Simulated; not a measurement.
Choice of functional: AgI

```
Ag I
1.0
     0.00000    3.03350    3.03350
     3.03350    0.00000    3.03350
     3.03350    3.03350    0.00000
Ag I
1 1
Direct
  0.00000 0.00000 0.00000
  0.50000 0.50000 0.50000
```

Atom numbers follow the list: Ag1, I2.

The cell is COD entry 1509386, as deposited and not checked against the literature; nothing was relaxed.

No spin–orbit coupling, which matters for the heavy atoms here.

One fixed cell is solved with several functionals by full-potential LAPW, scalar-relativistically. A positive pressure means that the functional wants a larger cell.

The runs use a Γ-centred 8×8×8 k mesh, Fermi–Dirac smearing of 0.02 eV, basis error target 0.25 meV/atom, no spin polarisation.

Gaps under 0.4 eV may close at points that the mesh misses.

(1) Order the settings by the pressure that they give at this fixed cell, lowest first.
A. LDA
B. PBEsol
C. r²SCAN
D. PBE

## Answers

(1) A (-3.73 GPa), B (-1.70 GPa), C (1.22 GPa), D (1.76 GPa).

Cost: 4 timed runs behind this (inputs of 2 atoms) took 9.2 to 18 s of wall time each, on one thread of Intel Xeon Platinum 8488C (Sapphire Rapids), where recorded. Some hosts were shared, so the times are rough. The program was a development build.
